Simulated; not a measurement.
# SnI2: computed properties

Method: DFT r2SCAN, scalar-relativistic, plane waves, PAW.

Plane waves to 500 eV, a k mesh through Γ of 6×4×4 on the computed 9-atom cell and Gaussian smearing (0.02 eV); no spin polarisation.

The structure is relaxed at this level of theory with its symmetry kept.

It takes space group P-1 (No. 2, triclinic). Conventional cell: a = 4.489 Å, b = 7.609 Å, c = 11.148 Å, α = 88.33°, β = 89.93°, γ = 72.91°. Sn (site symmetry -1) has 6 I at 3.17 to 3.23 Å as nearest neighbours. Around Sn (site symmetry 1) lie 5 I at 3.01 to 3.28 Å. I (site symmetry 1) has 3 Sn at 3.16 to 3.23 Å as nearest neighbours. Around I (site symmetry 1) lie 3 Sn at 3.01 to 3.28 Å. I (site symmetry 1) is surrounded by 2 Sn at 3.17 Å.

```json
{
  "Volume per atom": "40.42 Å³",
  "Formation energy from the elements' standard states (uncorrected)": "-0.516 eV/atom",
  "Generalised Kohn–Sham band gap": "1.94 eV, indirect from (0.214, -0.104, -0.495) to T2",
  "Löwdin character of the top 1 eV of the valence band": "I 5p 81 %, Sn 5s 15 %",
  "Löwdin character of the lowest 1 eV of the conduction band": "Sn 5p 72 %, I 5p 19 %, unprojected 5 %",
  "Electron masses at the edge by Cartesian direction of the standard setting (m_e; degenerate bands sorted by energy; no spin-orbit coupling)": "x: 0.24; y: 0.52; z: 0.84",
  "Hole masses at the edge by Cartesian direction of the standard setting (m_e; degenerate bands sorted by energy; no spin-orbit coupling)": "x: 0.43; y: 0.90; z: 0.84",
  "Bader charges (e)": "Sn (1 in the cell) 0.99, Sn (2 in the cell) 0.99, I (2 in the cell) -0.49, I (2 in the cell) -0.46, I (2 in the cell) -0.54"
}
```

Spin-orbit coupling is left out, which matters for the bands of heavy elements.

Cost: 3 runs of about 20 core-minutes in all, on Oxide Virtual Turin-like Processor (Zen 5) (shared hosts).